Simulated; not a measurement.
CsCuO: do energies and stresses tell the same story?

Level of theory: DFT r2SCAN, scalar-relativistic, plane waves, PAW.

Plane waves to 500 eV, a k mesh through Γ of 6×6×6 on the computed 6-atom cell and Gaussian smearing (0.02 eV); no spin polarisation.

Relaxed cell: Cmcm, a = 5.965 Å, b = 10.538 Å, c = 4.982 Å, α = 90.00°, β = 90.00°, γ = 90.00°, 6 atoms in the primitive cell. Whether it is the stable form of this composition wasn't checked.

Energies at zero smearing and pressures from the stress tensor, at volumes with shape and atoms relaxed:
```tsv
V (Å³/atom)	E − E(first) (meV/atom)	P (GPa)
24.531	0.00	1.47
25.314	-5.16	0.68
26.097	-6.79	0.00
26.880	-5.18	-0.63
27.663	-0.70	-1.18
```

**Question.** Check P = −dE/dV between neighbouring volumes, and get the bulk modulus from the pressures alone.

**Answer.** With 1 eV/Å³ = 160.2 GPa:
```json
{"middle V (Å³/atom)": "24.923", "−ΔE/ΔV (GPa)": "1.055", "mean P (GPa)": "1.078"}
{"middle V (Å³/atom)": "25.706", "−ΔE/ΔV (GPa)": "0.334", "mean P (GPa)": "0.341"}
{"middle V (Å³/atom)": "26.488", "−ΔE/ΔV (GPa)": "-0.330", "mean P (GPa)": "-0.315"}
{"middle V (Å³/atom)": "27.271", "−ΔE/ΔV (GPa)": "-0.915", "mean P (GPa)": "-0.903"}
```

The two differ by 0.02 GPa at most. The mean of two end pressures misses the average over a step by about ΔV² P″/12, up to 0.01 GPa here; with that taken off 0.01 GPa remains. Around V = 26.097 Å³/atom, the two neighbours give B = −V ΔP/ΔV = 26.097 × 1.31 / 1.566 = 21.9 GPa, against B0 = 21.9 GPa from the Birch–Murnaghan fit of the energies.

Spin-orbit coupling is left out, which matters for the bands of heavy elements.

A ferromagnetic start lost its moments in a first run, so spin was left out; other magnetic orders weren't tried.

Cost: 6 runs of about 10 core-minutes in all, on Intel Xeon Platinum 8559C (Emerald Rapids) (shared hosts).